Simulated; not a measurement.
Input of a run:

The input input.yaml:

```yaml
crystal:
  lattice:
    - [4.155481, 0.0, 0.0]
    - [0.0, 4.155481, 0.0]
    - [0.0, 0.0, 4.155481]
  atoms:
    - { symbol: Pb, position: [0.0, 0.0, 0.0] }
    - { symbol: Hf, position: [0.5, 0.5, 0.5] }
    - { symbol: O, position: [0.5, 0.5, 0.0] }
    - { symbol: O, position: [0.5, 0.0, 0.5] }
    - { symbol: O, position: [0.0, 0.5, 0.5] }
hamiltonian:
  xc: pbesol
  pseudopotentials: { kind: paw }
kpoints:
  mp_grid: { grid: [7, 7, 7] }
scf:
  occupations: { method: fermi_dirac, width: 0.05 }
output:
  forces: true
  stress: true
  eigenvalues: true
relax:
  f_tol: 0.01
  max_steps: 40
  cell: { stress_tol: 0.05, p_target: 2.0 }
```

Potentials or basis: built-in PAW.

Command:

```bash
$ dft run input.yaml --threads 2 --pin off --max-ram 5632MiB --backend cpu --events-out ev --progress --plain --runs-dir out
```

Problem. What does it give for the relaxed volume?

Solution. 13.82 Å³/atom.

Problem. Estimate the band gap on the k mesh.

Solution. 2.75 eV, indirect (least direct gap 2.78 eV).

Problem. Predict the space group after relaxing (to 0.05 Å).

Solution. Pm-3m (No. 221).

Problem. Predict the relaxed cell.

Solution. a = 4.104 Å, b = 4.104 Å, c = 4.104 Å, α = 90.00°, β = 90.00°, γ = 90.00°.

Final structure:
```xyz
5
Lattice="4.1037 0.0000 0.0000 0.0000 4.1037 0.0000 0.0000 0.0000 4.1037" Properties=species:S:1:pos:R:3 pbc="T T T"
Pb    0.0000    0.0000    0.0000
Hf    2.0518    2.0518    2.0518
O     2.0518    2.0518    0.0000
O     2.0518    0.0000    2.0518
O     0.0000    2.0518    2.0518
```

Caveat: odd divisions of the mesh miss points on the zone boundary, where band edges often lie, so the gap on the mesh can be too wide; the plane-wave basis is chosen anew once the cell has moved, so the energies of steps on either side of that aren't comparable; the pressure holds a Pulay correction of +0.6 GPa for the finite cutoff; spin-orbit coupling is left out, which as a rule narrows the gap of such compounds by several tenths of an eV; the PAW data sets come from PBE, with cores solved anew for the run's functional, which leaves a small shift of forces and pressure. A k mesh can miss the band edges.

Timing: the PBEsol cell relaxation behind this (5 atoms in its input) needed 13 s (wall time) on 2 threads of Arm Neoverse V2, with a peak memory of 0.4 GiB. The host was shared with other jobs. The program was a development build.
